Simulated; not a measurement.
Input and command of a calculation (plane waves; scalar-relativistic PAW potentials unless the input names others):

```yaml
crystal:
  lattice:
    - [4.2382906139, 0.0, 0.0]
    - [0.0, 4.2382906139, 0.0]
    - [0.0, 0.0, 3.3240564594]
  atoms:
    - { symbol: Os, position: [0.0, 0.0, 0.0] }
    - { symbol: Os, position: [0.5, 0.5, 0.5] }
    - { symbol: O, position: [0.3145265208, 0.3145265208, 0.0] }
    - { symbol: O, position: [0.1854734792, 0.8145265208, 0.5] }
    - { symbol: O, position: [0.8145265208, 0.1854734792, 0.5] }
    - { symbol: O, position: [0.6854734792, 0.6854734792, 0.0] }
basis:
  ecutwfc: 420
kpoints:
  mp_grid: { grid: [8, 8, 12] }
hamiltonian:
  xc: pbe
scf:
  occupations: { method: cold, width: 0.3 }
output:
  forces: true
  eigenvalues: true
  stress: true
```

```bash
dft run input.yaml --threads 1 --pin off --max-ram 2560MiB --backend cpu --events-out ev --progress --plain --runs-dir out
```

Abridged log:
```
Basis set: ecut = 420 eV, 1139 PW (Γ), exchange–correlation on 60×60×48 points (8 copies of the dense FFT grid, shifted against one another)
Bands: 34, of which v1, the nominal top of the filled ones, is band 28 counted from 1 (27 counted from 0)
Symmetry: 16 space group operations
k-points: 105 of 768
SCF iter   1: F=—  HF=-25033.507241 eV  |F-HF|=—  |Δ(HF+E_count)|=         —  Δρ=1.08e-2  dr2=2.95e-2  ethr=1.77e-3  ⟨swp⟩=5.0  Hψ=12453  notcnv=0
SCF iter   2: F=—  HF=-25033.504772 eV  |F-HF|=—  |Δ(HF+E_count)|=   2.47e-3  S|Δr|=    0.00e0  Δρ=5.61e-3  dr2=8.43e-3  ethr=5.26e-5  ⟨swp⟩=1.4  Hψ=4574  notcnv=0
SCF iter   3: F=—  HF=-25033.503957 eV  |F-HF|=—  |Δ(HF+E_count)|=   8.15e-4  S|Δr|=    0.00e0  Δρ=6.36e-4  dr2=1.47e-4  ethr=1.51e-5  ⟨swp⟩=2.5  Hψ=5745  notcnv=0
SCF iter   4: F=—  HF=-25033.504029 eV  |F-HF|=—  |Δ(HF+E_count)|=   7.27e-5  S|Δr|=    0.00e0  Δρ=1.49e-4  dr2=1.47e-5  ethr=2.63e-7  ⟨swp⟩=2.1  Hψ=5214  notcnv=0
SCF iter   5: F=—  HF=-25033.504093 eV  |F-HF|=—  |Δ(HF+E_count)|=   6.41e-5  S|Δr|=    0.00e0  Δρ=4.54e-5  dr2=1.68e-6  ethr=2.62e-8  ⟨swp⟩=2.2  Hψ=5461  notcnv=0
SCF iter   6: F=-25033.504094 eV  HF=-25033.504094 eV  |F-HF|=2.07e-8  |Δ(HF+E_count)|=   8.30e-7  S|Δr|=    0.00e0  Δρ=1.07e-5  dr2=5.74e-8  ethr=1.79e-10  ⟨swp⟩=4.9  Hψ=15487  notcnv=0
SCF 1 converged in 6 iterations: F = -25033.504094 eV  dr2 = 5.74e-8
SCF converged after 6 iterations
Stability not checked: this state was not tested for a lower state beside it, because cold or Methfessel-Paxton smearing, or corrected tetrahedra, fill the levels in a way that the test cannot read (fill_not_monotonic; see scf.lower_state_search)
Free energy (F): -25033.504094 eV
Harris-Foulkes:  -25033.504094 eV  (|F-HF|=2.07e-8)
Internal energy: -25033.589546 eV  (E = F + TS)
E sigma→0 (E₀):  -25033.532578 eV
Entropy (-TS):   0.085452 eV (14.242 meV/atom)
Fermi energy:    15.966923 eV
--- Forces (eV/Å), atoms counted from 1 ---
  atom   1  Os     0.00000000     0.00000000     0.00000000
  atom   2  Os     0.00000000     0.00000000     0.00000000
  atom   3  O     -0.00982547    -0.00982547     0.00000000
  atom   4  O      0.00982547    -0.00982547     0.00000000
  atom   5  O     -0.00982547     0.00982547     0.00000000
  atom   6  O      0.00982547     0.00982547     0.00000000
--- Stress (GPa, compression-positive) ---
       36.398599       0.000000       0.000000
        0.000000      36.398599       0.000000
        0.000000       0.000000      -0.221526
  P = ⅓ Tr σ = 24.1919 GPa (241.919 kbar)
```

Apart from outputs, empty bands and the relaxation, which only the reference makes, the input differs from a reference run on usual settings in scf.occupations.method: "gaussian" → "cold"; scf.occupations.width: 0.1 → 0.3. The reference, at the same geometry, ended its own course with pressure 24.39 GPa, largest force 0.000 eV/Å, no gap on the mesh. This run converged in 6 SCF iterations with an energy at zero smearing 1.07 meV/atom above the reference's, pressure 24.19 GPa, largest force 0.014 eV/Å, no gap on the mesh. Its smearing width is looser than usual, and the result moved.

It took 7.3 s on 1 thread of Arm Neoverse V2 (shared host), peak memory 0.41 GiB.